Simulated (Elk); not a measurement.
# SnSe: equation of state with PBEsol

SnSe:

```xyz
2
Lattice="0.0000 3.0100 3.0100 3.0100 0.0000 3.0100 3.0100 3.0100 0.0000" Properties=species:S:1:pos:R:3 pbc="T T T"
Sn    0.0000    0.0000    0.0000
Se    3.0100    3.0100    3.0100
```

Measurements of this composition are mostly on another form, of space group No. 62.

```json
{
  "Program": "Elk 11.2.3 (patched build)",
  "Task": "equation of state",
  "Functional": "PBEsol",
  "Potentials or basis": "APW+lo converged",
  "rgkmax": "10",
  "k mesh": "8 × 8 × 8",
  "Occupations": "fermi-dirac, width 0.05 eV",
  "Spin": "no spin polarisation"
}
```

- Equilibrium volume: 26.27 Å³/atom
- Bulk modulus: 56 GPa
- Pressure derivative of the bulk modulus: 4.4

Energy against volume, from the lowest point:
```
volume (Å³/atom)  energy (meV/atom)
          25.635               2.72
          26.180               0.00
          26.725               1.25
          27.271               6.17
          27.816              14.31
          28.362              25.36
          28.907              38.97
```

All runs of the series together: 4.4 min on 2 threads of Arm Neoverse V2, with other jobs on the host.
